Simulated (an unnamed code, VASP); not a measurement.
This is a calculation of SrTe for the unnamed code.

The input input.yaml:

```yaml
crystal:
  lattice:
    - [4.0326671192, 0.0, 0.0]
    - [0.0, 4.0326671192, 0.0]
    - [0.0, 0.0, 4.0326671192]
  atoms:
    - { symbol: Te, position: [0.5, 0.5, 0.5] }
    - { symbol: Sr, position: [0.0, 0.0, 0.0] }
hamiltonian:
  xc: pbe
  pseudopotentials: { kind: paw }
kpoints:
  mp_grid: { grid: [7, 7, 7] }
scf:
  occupations: { method: fermi_dirac, width: 0.05 }
output:
  forces: true
  stress: true
  eigenvalues: true
```

Potentials or basis: unnamed-code PAW.

The run is started by

```console
$ dft run input.yaml --threads 2 --pin off --max-ram 5120MiB --backend cpu --events-out ev --progress --plain --runs-dir out
```

Question: Translate it to VASP 6.6.1. Potentials there: VASP PAW PBE potentials, release 64 (Te, Sr_sv).

Answer: As run (the cutoff follows the program's own potentials):

The input INCAR:

```
  PREC = Accurate
  ENCUT = 520
  EDIFF = 1E-7
  ISMEAR = -1
  SIGMA = 0.05
  LREAL = False
  LASPH = True
  NELM = 60
  ALGO = Normal
  ISIF = 2
  LWAVE = False
  LCHARG = False
  GGA = PE
  NBANDS = 15
```

File KPOINTS:

```
regular mesh
0
Gamma
  7 7 7
```

The input POSCAR:

```
SrTe
1.0
    4.0326671192      0.0000000000      0.0000000000
    0.0000000000      4.0326671192      0.0000000000
    0.0000000000      0.0000000000      4.0326671192
Te Sr
1 1
Direct
    0.5000000000      0.5000000000      0.5000000000
    0.0000000000      0.0000000000      0.0000000000
```

Potentials or basis: VASP PAW PBE potentials, release 64 (Te, Sr_sv).

The run is started by

```console
$ cat potpaw_PBE.64/Te/POTCAR potpaw_PBE.64/Sr_sv/POTCAR > POTCAR
$ mpirun -np 1 vasp_std > vasp.out
```

Both were run:

|  | VASP | unnamed code | unnamed code less VASP |
| --- | --- | --- | --- |
| gap on the k mesh at the Fermi level (eV) | 0.82 | 0.83 | +0.018 |
| least direct gap on the mesh (eV) | 0.82 | 0.83 | +0.018 |
| pressure (GPa) | 1.6 | 1.5 | -0.14 |

The functional is the same, so the differences come from potentials, cutoffs and numerics. The two sets of potentials don't hold the same shells in valence.

Caveats: spin-orbit coupling is left out, which moves the levels of the heavy elements; an odd mesh through Γ misses points on the zone boundary, where band edges often lie (VASP); odd divisions of the mesh miss points on the zone boundary, where band edges often lie, so the gap on the mesh can be too wide (unnamed code).

How long it took:

|  | unnamed code | VASP |
| --- | --- | --- |
| wall time | 0.81 s | not given |
| run on | 2 threads | 1 core |
| processor | Arm Neoverse V2 | Intel Xeon Platinum 8488C (Sapphire Rapids) |
| launch command | `dft run input.yaml --threads 2 --pin off --max-ram 5120MiB --backend cpu --events-out ev --progress --plain --runs-dir out` | `mpirun -np 1 vasp_std > vasp.out` |

Each time is that of a single run on a host shared with other jobs, which can slow it. A time includes anything else that the run computed. The unnamed code was a development build.
